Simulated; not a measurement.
The system is CuO (Tenorite).

```
CELL_PARAMETERS angstrom
2.34185 -1.71130 0.00000
2.34185 1.71130 0.00000
-0.85003 0.00000 5.05787
ATOMIC_POSITIONS crystal
Cu 0.50000 0.00000 0.50000
Cu 0.00000 0.50000 0.00000
O 0.41840 0.58160 0.75000
O 0.58160 0.41840 0.25000
```

| Quantity | Value |
| --- | --- |
| Program | unnamed code |
| Task | relaxation of cell and atoms |
| Functional | r2SCAN |
| Potentials or basis | built-in PAW |
| Cutoff | 500 eV (not typed: the program's choice for these potentials) |
| k mesh | 10 × 10 × 5 |
| Occupations | fermi-dirac, width 0.05 eV |
| Spin | no spin polarisation |

At the start: volume 10.13 Å³/atom.

Question: Where does the relaxation end?

Answer: It ends after 13 steps and the volume is 10.73 Å³/atom (+5.9 %); space group P4_2/mmc (No. 131, to 0.05 Å).

The path:
```csv
step,energy change (eV),largest force (eV/Å),volume (Å³)
1,0.0000,0.2855,40.54
2,-0.0152,0.2394,40.77
3,-0.0588,0.0518,41.29
4,-0.0740,0.0003,42.96
5,-0.0947,0.0611,42.99
6,-0.0997,0.0009,42.75
7,-0.1001,0.0009,42.77
8,-0.1002,0.0007,42.77
9,-0.1093,0.0003,42.77
10,-0.1115,0.0253,42.98
11,-0.1122,0.0002,42.92
12,-0.1122,0.0011,42.93
13,-0.1125,0.0011,42.93
```

Final structure:
```xyz
4
Lattice="2.0435 -2.0438 0.1590 2.0435 2.0438 0.1590 -0.3982 0.0000 5.1083" Properties=species:S:1:pos:R:3 pbc="T T T"
Cu    0.8226   -1.0219    2.6336
Cu    1.0217    1.0219    0.0795
O     1.7448   -0.0001    3.9902
O     1.9439    0.0001    1.4361
```

Caveat: the plane-wave basis is chosen anew once the cell has moved, so the energies of steps on either side of that aren't comparable; the run has no spin polarisation; the PAW data sets come from PBE, with cores solved anew for the run's functional, which leaves a small shift of forces and pressure.

The r2SCAN cell relaxation behind this (4 atoms in its input) took 3.3 min of wall time on 2 threads of Arm Neoverse V1, with a peak memory of 0.57 GiB. Launch command: `dft run input.yaml --threads 2 --pin off --max-ram 5632MiB --backend cpu --events-out ev --progress --plain --runs-dir out`. The host was shared with other jobs. The program was a development build.
